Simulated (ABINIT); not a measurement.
Runs of ABINIT 10.8.3 (patched build) on HfS. Symmetry: P-6m2, No. 187, hexagonal system. The conventional cell has a = 3.385 Å, b = 3.385 Å, c = 3.429 Å, α = 90.00°, β = 90.00°, γ = 120.00°. Hf (site symmetry -6m2) has 6 S at 2.60 Å as nearest neighbours. S (site symmetry -6m2) is surrounded by 6 Hf at 2.60 Å. The cell comes from a database or a generator and needn't be the stable form of this composition.

| level | U | cutoff (eV) | double counting (usepawu) | fine-grid cutoff | gap on the mesh (eV) | pressure (GPa) |
| --- | --- | --- | --- | --- | --- | --- |
| PBE+U | Hf d U = 2 eV | 544 | 1 | 1088.46 eV | none | (b) |
| revPBE | - | 653 | - | 1251.72 eV | none | 3.8 |
| RPBE | - | 653 | - | 1251.72 eV | none | 4.6 |
| PBE+U | Hf d U = 8 eV | 544 | 1 | 1088.46 eV | none | (a) |
| LDA | - | 653 | - | 1251.72 eV | none | -7.2 |

Alike in all rows: task single point; potentials or basis JTH PAW PBE v2.0; no spin polarisation; cell as given; k mesh 9 × 9 × 8; smearing fermi-dirac 0.05 eV.

**Question.** Estimate the missing entries.

**Answer.** (a) 15.9; (b) 5.2.

Caveats: the PAW data sets were made with another functional, which shifts forces and pressure a little (some runs); U without spin polarisation on a metal has little footing (some runs).

A k mesh can miss the band edges, and the runs leave out spin-orbit coupling on Hf.

A gap of «none» marks a metal or a gap under the smearing width.

Wall time of the runs with 2 atoms in the input: RPBE single point, 23 s; LDA single point, 23 s; PBE+U single point (2 runs), 23 to 25 s each; revPBE single point, 24 s. They ran on one thread of Arm Neoverse V1 or Arm Neoverse V2. Launch command: `abinit run.abi > log 2>&1`. This isn't a like-for-like benchmark. The hosts were shared with other jobs.
